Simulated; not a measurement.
**Two states of La2NiO4**

```
La Ni O
1.0
    -2.72893    0.00000    6.26503
     0.00000   -5.53557    0.00000
     2.72893    0.00000    6.26503
La Ni O
4 2 8
Cartesian
  0.0000 -0.0548 4.5534
  0.0000 -2.7130 10.8185
  0.0000 -5.4808 7.9766
  0.0000 -2.8226 1.7116
  0.0000 0.0000 0.0000
  0.0000 -2.7678 6.2650
  -1.3645 -4.1517 6.1460
  -1.3645 -1.3839 6.3841
  1.3645 -1.3839 6.3841
  1.3645 -4.1517 6.1460
  0.0000 -5.3158 2.2278
  0.0000 -2.9875 8.4929
  0.0000 -0.2198 10.3022
  0.0000 -2.5480 4.0372
```

Method: PBE, with U_eff = 2.5 eV on Ni d (all-electron-ortho-atomic projectors); PAW, plane waves to 420 eV, 4×3×4 (shifted by 0.5, 0, 0.5 steps) mesh, fermi-dirac occupations (width 0.1 eV), atoms fixed.

State A: Ni5 down, Ni6 up (collinear spin). State B: Ni5 up, Ni6 up (collinear spin).

Problem. Which state is lower, and how do they differ?

Solution. State A is lower by 30.2 meV an atom at zero smearing; in free energy at this smearing B lies +29.1 meV an atom from A.

```
state  free energy (meV/atom)  largest moment in a small sphere (μB)  net moment (μB/cell)  gap on mesh (eV)  pressure (GPa)  largest force (eV/Å)
    A                     0.0                                   1.47                  0.00              1.58             2.7                  0.10
    B                    29.1                                   1.54                  3.87         semimetal             3.4                  0.14
```

Origin: a database entry at a rescaled volume. Caveats: gaps of Fe, Co and Ni magnets come out low on these datasets; another magnetic order, which this cell may not hold, can open a gap; the k mesh is coarse if the cell is a metal.

Time and hardware: of two timed runs behind this (inputs of 14 atoms), the shorter needed 1.8 min of wall time and the longer 3 min, on 2 threads (processor not recorded). The program was a development build.
